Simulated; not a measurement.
SnO2 (P4_2/mnm): the band gap by level of theory

What experiment reports for this phase, and the runs try to reproduce:
- lattice constant a: 4.737 Å (a, quoted experimental value; literature value quoted in the theory part; quoted in “Optimization of the hydrogen response characteristics of halogen-doped SnO2”, 2023, pmc:9925754)
- band gap: 3.6 eV (experimental gap quoted from earlier work; literature value quoted in passing in the paper's theory part; sample, method and temperature not given; quoted in “Study on the Photocatalytic Properties of Flower-Shaped SnO2”, 2022, pmc:9565917)
- Raman mode: about 478 cm⁻¹ (Eg; micro-Raman, 632.8 nm; ceramic; hot-pressed pellet of commercial micrometric powder, polycrystalline; “Surface-enhanced Raman scattering of SnO2 bulk material and colloidal solutions”, 2011, arxiv:1112.1813)
- Raman mode: about 776 cm⁻¹ (B2g; micro-Raman, 632.8 nm; ceramic; hot-pressed pellet of commercial micrometric powder, polycrystalline; “Surface-enhanced Raman scattering of SnO2 bulk material and colloidal solutions”, 2011, arxiv:1112.1813)

The calculated numbers come from a PAW code. Non-magnetic throughout.

The cell is a 6-atom cell of SnO2 started from a crystallographic database; cell and atoms were relaxed with r2SCAN. It is tetragonal, P4_2/mnm (No. 136); conventional cell a = 4.760 Å, c = 3.200 Å, 12.09 Å³ an atom. Sn is surrounded by 6 O at 2.06–2.07 Å; O is surrounded by 3 Sn at 2.06–2.07 Å.

```cif
data_structure
_symmetry_space_group_name_H-M 'P 1'
_symmetry_Int_Tables_number 1
_cell_length_a 4.7605
_cell_length_b 4.7605
_cell_length_c 3.2002
_cell_angle_alpha 90.000
_cell_angle_beta 90.000
_cell_angle_gamma 90.000
_cell_volume 72.52
loop_
_atom_site_label
_atom_site_type_symbol
_atom_site_fract_x
_atom_site_fract_y
_atom_site_fract_z
_atom_site_occupancy
Sn1 Sn 0.00000 0.00000 0.00000 1
Sn2 Sn 0.50000 0.50000 0.50000 1
O1 O 0.30588 0.30588 0.00000 1
O2 O 0.19412 0.80588 0.50000 1
O3 O 0.69412 0.69412 0.00000 1
O4 O 0.80588 0.19412 0.50000 1
```

On this one geometry the levels give:

| level | k mesh | gap (eV) | kind | edges | least direct gap (eV) |
| --- | --- | --- | --- | --- | --- |
| LDA | 6×6×8 | 0.95 | direct | Γ | 0.95 |
| PBE | 6×6×8 | 1.10 | direct | Γ | 1.10 |
| PBE+SOC | 6×6×8 | 1.10 | direct | Γ | 1.10 |
| r2SCAN | 6×6×8 | 1.77 | direct | Γ | 1.77 |

PBE, PBE+SOC: smearing of 0.02 eV; the others have fixed occupations.
Wave cutoffs: 420 eV, 500 eV (r2SCAN). Set aside, since their points miss a band edge that the other levels read or their mesh is too coarse: r2SCANh, HSE06, DDH-PBE0, PBE0.

r2SCAN gives a direct gap of 1.77 eV at Γ. Spin-orbit coupling changes the PBE gap by +0.01 eV, to 1.10 eV.

For gaps to 0.1 eV, spin-orbit coupling (up to 0.01 eV here) can be left out. Among these functionals the gap stays direct.

Calculation and measurement side by side:
- Lattice constant a, measured 4.737 Å: PBE 4.827 (+1.9 %), r2SCAN 4.760 (+0.5 %), PBEsol 4.769 (+0.7 %), LDA 4.722 (-0.3 %).
- Gap, measured 3.6 eV: LDA 0.95 (-2.65), PBE 1.10 (-2.50), PBE+SOC 1.10 (-2.50), r2SCAN 1.77 (-1.83) eV.
- Raman mode at 478 cm⁻¹ (Eg): the nearest PBEsol mode at Γ lies at 454 cm⁻¹ (-5.0 %).
- Raman mode at 776 cm⁻¹ (B2g): the nearest PBEsol mode at Γ lies at 733 cm⁻¹ (-5.6 %).
The calculated lattice is static; the measured one holds thermal expansion and zero-point motion. Measured gaps include zero-point and thermal shifts, optical ones also the exciton binding, and spin-orbit coupling, which only the levels marked +SOC hold. Reports marked as nanostructured, strained, doped, implanted or mixed samples, and transport gaps, were set aside. Modes are paired by degeneracy and infrared activity, where the label gives them, and frequency; they are harmonic.

Timing: 9 timed runs behind this took 4.6 to 92 s of wall time each (median 23 s), on 2 threads of AMD EPYC 7R13 (Zen 3), plus one NVIDIA H100 GPU for one of the runs. Among them: LDA single point (6 atoms), 4.6 s on 2 threads; PBE band structure (6 atoms), 5.9 s on 2 threads; LDA relaxation (6 atoms), 18 s on 2 threads; PBE relaxation (6 atoms), 23 s on 2 threads; r2SCAN relaxation (6 atoms), 29 s on 2 threads; PBEsol phonon run, 92 s on 2 threads. Launch command of the longest: `dft run input.yaml --threads 2 --pin off --max-ram 29491MiB --backend cpu --events-out ev --progress --plain --runs-dir out`. The times give a sense of scale, and aren't a controlled comparison. The hosts were shared, so the times are rough. The program was a development build.
